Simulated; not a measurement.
# MgSi under changes of volume

One of the cells (17.692 Å³/atom); the others are scaled copies at fixed shape and fractional positions:

```
Si Mg
1.0
     1.50251   -5.42602    0.00000
     1.50251    5.42602    0.00000
     0.00000    0.00000    4.34018
Si Mg
2 2
Direct
  0.57064 0.42936 0.75000
  0.42936 0.57064 0.25000
  0.16838 0.83162 0.25000
  0.83162 0.16838 0.75000
```

The cell comes from a database or a generator and needn't be the stable form of this composition.

| Property | Result |
| --- | --- |
| Program | unnamed code |
| Functional | PBE |
| Potentials or basis | built-in PAW |
| Cutoff | 420 eV (not typed: the program's choice for these potentials) |
| k mesh | 9 × 9 × 6 |
| Occupations | fermi-dirac, width 0.05 eV |
| Spin | no spin polarisation |

```csv
volume (Å³/atom),energy over the lowest point (meV/atom),pressure (GPa),largest force (eV/Å)
16.630,?,?,?
16.984,6.14,2.8,0.126
17.338,1.59,1.4,0.136
17.692,0.00,0.1,0.150
18.046,1.05,-1.0,0.162
18.400,4.50,-2.1,0.173
18.754,10.13,-3.0,0.181
```

Problem. What does the run at 16.630 Å³/atom give?

Solution. Energy over the lowest point 14.02 meV/atom; pressure 4.4 GPa; largest force 0.128 eV/Å.

Worked out: A Birch-Murnaghan fit of order 3 (a polynomial in V^(-2/3)) to the other rows has its minimum at 17.72 Å³/atom with B0 = V·E''(V) = 60 GPa and B' = 4.1 at fixed shape and positions, which overstates the stiffness. It gives 13.94 meV/atom at 16.630 Å³/atom, against the run's 14.02, and -dE/dV = 4.3 GPa, against 4.4.

Energies are extrapolated to zero smearing.

Run times: 7 timed runs behind this (PBE single point; inputs of 4 atoms) took 4 to 5.8 s of wall time each (median 4.1 s), on one thread of Intel Xeon at 2.3 GHz. Launch command: `dft run input.yaml --threads 1 --pin off --max-ram 3584MiB --backend cpu --events-out ev --progress --plain --runs-dir out`. The hosts were shared, so the times are rough. The program was a development build.
